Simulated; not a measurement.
# An input for K₂LiH₆N₃

```yaml
crystal:
  lattice:
    - [7.004138, 0.0, 0.0]
    - [0.0, 7.004138, 0.0]
    - [0.0, 0.0, 12.005835]
  atoms:
    - { symbol: K, position: [0.0, 0.5, 0.347368] }
    - { symbol: K, position: [0.5, 0.0, 0.847368] }
    - { symbol: K, position: [0.0, 0.5, 0.652632] }
    - { symbol: K, position: [0.5, 0.0, 0.152632] }
    - { symbol: K, position: [0.0, 0.0, 0.5] }
    - { symbol: K, position: [0.0, 0.0, 0.0] }
    - { symbol: K, position: [0.5, 0.5, 0.25] }
    - { symbol: K, position: [0.5, 0.5, 0.75] }
    - { symbol: Li, position: [0.643264, 0.352162, 0.5] }
    - { symbol: Li, position: [0.356736, 0.647838, 0.5] }
    - { symbol: Li, position: [0.352162, 0.356736, 0.0] }
    - { symbol: Li, position: [0.647838, 0.643264, 0.0] }
    - { symbol: H, position: [0.679176, 0.724978, 0.433034] }
    - { symbol: H, position: [0.320824, 0.275022, 0.433034] }
    - { symbol: H, position: [0.724978, 0.320824, 0.933034] }
    - { symbol: H, position: [0.275022, 0.679176, 0.933034] }
    - { symbol: H, position: [0.320824, 0.275022, 0.566966] }
    - { symbol: H, position: [0.679176, 0.724978, 0.566966] }
    - { symbol: H, position: [0.275022, 0.679176, 0.066966] }
    - { symbol: H, position: [0.724978, 0.320824, 0.066966] }
    - { symbol: H, position: [0.818153, 0.160992, 0.292835] }
    - { symbol: H, position: [0.181847, 0.839008, 0.292835] }
    - { symbol: H, position: [0.160992, 0.181847, 0.792835] }
    - { symbol: H, position: [0.839008, 0.818153, 0.792835] }
    - { symbol: H, position: [0.181847, 0.839008, 0.707165] }
    - { symbol: H, position: [0.818153, 0.160992, 0.707165] }
    - { symbol: H, position: [0.839008, 0.818153, 0.207165] }
    - { symbol: H, position: [0.160992, 0.181847, 0.207165] }
    - { symbol: H, position: [0.653274, 0.08201, 0.37346] }
    - { symbol: H, position: [0.346726, 0.91799, 0.37346] }
    - { symbol: H, position: [0.08201, 0.346726, 0.87346] }
    - { symbol: H, position: [0.91799, 0.653274, 0.87346] }
    - { symbol: H, position: [0.346726, 0.91799, 0.62654] }
    - { symbol: H, position: [0.653274, 0.08201, 0.62654] }
    - { symbol: H, position: [0.91799, 0.653274, 0.12654] }
    - { symbol: H, position: [0.08201, 0.346726, 0.12654] }
    - { symbol: "N", position: [0.706699, 0.637951, 0.5] }
    - { symbol: "N", position: [0.293301, 0.362049, 0.5] }
    - { symbol: "N", position: [0.637951, 0.293301, 0.0] }
    - { symbol: "N", position: [0.362049, 0.706699, 0.0] }
    - { symbol: "N", position: [0.720559, 0.206605, 0.351042] }
    - { symbol: "N", position: [0.279441, 0.793395, 0.351042] }
    - { symbol: "N", position: [0.206605, 0.279441, 0.851042] }
    - { symbol: "N", position: [0.793395, 0.720559, 0.851042] }
    - { symbol: "N", position: [0.279441, 0.793395, 0.648958] }
    - { symbol: "N", position: [0.720559, 0.206605, 0.648958] }
    - { symbol: "N", position: [0.793395, 0.720559, 0.148958] }
    - { symbol: "N", position: [0.206605, 0.279441, 0.148958] }
kpoints:
  mp_grid: { grid: [4, 4, 3] }
scf:
  occupations: { method: fermi_dirac, width: 0.02 }
  max_iter: 75
hamiltonian:
  xc: pbe
  pseudopotentials: { kind: nc }
output:
  forces: true
  stress: true
  populations: true
  efg:
    quadrupole_moments_barn: { K: 0.0603, Li: -0.0401, H: 0.00285783, "N": 0.02044 }
    contact_densities: true
magnetization:
  spin_polarized: true
  spin_orbit: true
```

```sh
dft run input.yaml --threads 1 --pin off --max-ram 2560MiB --backend cpu --events-out ev --progress --plain --runs-dir out
```

(1) What happens when this input is run?

Results:

(1) The input was rejected before any iteration. The input holds spin-orbit coupling on scalar files. The program says:

```
Error: 3 input errors — fix all and re-run
  1. inconsistent input (magnetization.spin_orbit, magnetization.noncollinear): true requires noncollinear: true — spin–orbit coupling acts on 2-spinor wavefunctions; set both flags
  2. inconsistent input (magnetization.spin_orbit, hamiltonian.pseudopotentials.kind): true requires a fully-relativistic hamiltonian.pseudopotentials.kind (nc_fr or paw_fr), or kind: all_electron without datasets and paw, which then solves Dirac's equation on LAPW. paw_fr resolves this project's PAW files (source: dft) by j as it reads them
```

Against a sound input the change was `magnetization`: not typed → {spin_polarized: true, spin_orbit: true}; `hamiltonian.pseudopotentials`: {kind: paw} → {kind: nc}; `scf.max_iter`: not typed → 75.

With the sound settings the run converges and gives V_zz (10²¹ V/m²) K1 -1.32 (η 0.53), K5 -3.04 (η 0.20), K7 2.05 (η 0.00), Li 0.14 (η 0.83), H13 3.74 (η 0.12), H21 3.75 (η 0.13), among others; a site carries the number of its first atom in the input. With these PAW files V_zz is typically within 2 to 3 % of all-electron values, but misses above 10 % occur on Li.
